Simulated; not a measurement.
Crystal: Al2O3.

```
CELL_PARAMETERS angstrom
2.39880 1.38495 4.46271
-2.39880 1.38495 4.46271
0.00000 -2.76990 4.46271
ATOMIC_POSITIONS crystal
Al 0.69320 0.69320 0.69320
Al 0.30680 0.30680 0.30680
Al 0.50000 0.50000 0.50000
Al 0.00000 0.00000 0.00000
O 0.10797 0.39604 0.72036
O 0.27964 0.89203 0.60396
O 0.60396 0.27964 0.89203
O 0.39604 0.72036 0.10797
O 0.72036 0.10797 0.39604
O 0.89203 0.60396 0.27964
```

Measurements of this composition are mostly on another form, of space group No. 167.

Base run:

```yaml
Program: an electronic-structure code
Functional: PBEsol
Potentials_or_basis: built-in PAW
Cutoff: 420 eV
Density_cutoff: 1680 eV
k_mesh: 5 × 5 × 5
Occupations: fermi-dirac, width 0.05 eV
Spin: no spin polarisation
```

Its results: band gap on the k mesh 5.96 eV, indirect (least direct gap 5.98 eV); pressure 2.8 GPa; largest force 0.151 eV/Å.

**Question.** The run is repeated on the same cell with these changes: functional from PBEsol to LDA. What comes out?

**Answer.** Band gap on the k mesh 5.98 eV, indirect (least direct gap 6.00 eV); pressure -3.9 GPa; largest force 0.070 eV/Å.

LDA binds more tightly than PBEsol, so the same cell stands under less pressure.

Caveats: the PAW data sets come from PBE, with cores solved anew for the run's functional, which leaves a small shift of forces and pressure.

Not every run made on this cell is shown here.

Wall times with 10 atoms in the input: LDA band structure, 4.6 s on 4 threads of Arm Neoverse V1; PBEsol band structure, 6.2 s on 4 threads of Arm Neoverse V2. Launch command: `dft run input.yaml --threads 4 --pin off --max-ram 11264MiB --backend cpu --events-out ev --progress --plain --runs-dir out`. Each time covers all that its run computed. The hosts were shared, so the times are rough. The program was a development build.
